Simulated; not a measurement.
ZrGa3:

```
Zr Ga
1.0
    -1.98550    1.98550    4.36450
     1.98550   -1.98550    4.36450
     1.98550    1.98550   -4.36450
Zr Ga
1 3
Direct
  0.00000 0.00000 0.00000
  0.25000 0.75000 0.50000
  0.75000 0.25000 0.50000
  0.50000 0.50000 0.00000
```

* Program: an electronic-structure code
* Task: relaxation of cell and atoms
* Functional: r2SCAN
* Potentials or basis: built-in PAW
* Cutoff: 500 eV (not typed: the program's choice for these potentials)
* k mesh: 9 × 9 × 9
* Occupations: fermi-dirac, width 0.05 eV
* Spin: no spin polarisation

At the start: volume 17.21 Å³/atom.

Question: How do energy, volume and symmetry change on relaxing?

Answer: It ends after 5 steps and the volume is 17.19 Å³/atom (-0.1 %); space group I4/mmm (No. 139, to 0.05 Å).

The path:
```
step  energy change (eV)  largest force (eV/Å)  volume (Å³)
   1              0.0000                0.0000        68.82
   2             -0.0982                0.0000        68.97
   3             -0.0990                0.0000        68.78
   4             -0.0990                0.0000        68.76
   5             -0.0993                0.0000        68.76
```

Final structure:
```
CELL_PARAMETERS angstrom
-1.94204 1.94204 4.55771
1.94204 -1.94204 4.55771
1.94204 1.94204 -4.55771
ATOMIC_POSITIONS crystal
Zr 0.00000 0.00000 0.00000
Ga 0.25000 0.75000 0.50000
Ga 0.75000 0.25000 0.50000
Ga 0.50000 0.50000 0.00000
```

Caveat: the plane-wave basis is chosen anew once the cell has moved, so the energies of steps on either side of that aren't comparable; the PAW data sets come from PBE, with cores solved anew for the run's functional, which leaves a small shift of forces and pressure.

The r2SCAN cell relaxation behind this (4 atoms in its input) took 64 s on 2 threads of Arm Neoverse V2, with a peak memory of 0.78 GiB. The command was `dft run input.yaml --threads 2 --pin off --max-ram 5632MiB --backend cpu --events-out ev --progress --plain --runs-dir out`. The host was shared, and the program was a development build.
